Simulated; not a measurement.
Ta2C:

```
Ta C
1.0
     3.10590    0.00000    0.00000
    -1.55295    2.68979    0.00000
     0.00000    0.00000    4.94640
Ta C
2 1
Cartesian
  1.5530 0.8966 3.6999
  0.0000 1.7932 1.2465
  0.0000 0.0000 0.0000
```

- Program: an electronic-structure code
- Task: relaxation of cell and atoms
- Functional: exchange-only PBE
- Potentials or basis: built-in PAW
- Cutoff: 420 eV (not typed: the program's choice for these potentials)
- k mesh: 10 × 10 × 6
- Occupations: cold, width 0.15 eV
- Spin: no spin polarisation

At the start: volume 13.77 Å³/atom.

Q: Where does the relaxation end?

A: It ends after 9 steps and the volume is 15.25 Å³/atom (+10.7 %); space group P-3m1 (No. 164, to 0.05 Å).

The path:
```
step  energy change (eV)  largest force (eV/Å)  volume (Å³)
   1              0.0000                0.9284        41.32
   2             -0.2663                0.7885        47.61
   3             -0.3398                0.3134        45.99
   4             -0.3463                0.0372        45.61
   5             -0.3465                0.0118        45.69
   6             -0.3464                0.0008        45.70
   7             -0.3539                0.0005        45.70
   8             -0.3539                0.0000        45.74
   9             -0.3540                0.0001        45.74
```

Final structure:
```xyz
3
Lattice="3.2222 0.0000 0.0000 -1.6111 2.7905 0.0000 0.0000 0.0000 5.0873" Properties=species:S:1:pos:R:3 pbc="T T T"
Ta    1.6111    0.9302    3.7987
Ta    0.0000    1.8604    1.2886
C     0.0000    0.0000    0.0000
```

Caveat: the plane-wave basis is chosen anew once the cell has moved, so the energies of steps on either side of that aren't comparable; the volume moved by +11 % from the deposited cell, more than functionals usually miss; the PAW data sets come from PBE, with cores solved anew for the run's functional, which leaves a small shift of forces and pressure.

Run time: the run behind this (3 atoms in its input) took 8.1 s on 2 threads of Intel Xeon 6975P-C (Granite Rapids), with a peak memory of 0.45 GiB. The command was `dft run input.yaml --threads 2 --pin off --max-ram 5120MiB --backend cpu --events-out ev --progress --plain --runs-dir out`. The host was shared, so the time is rough. The program was a development build.
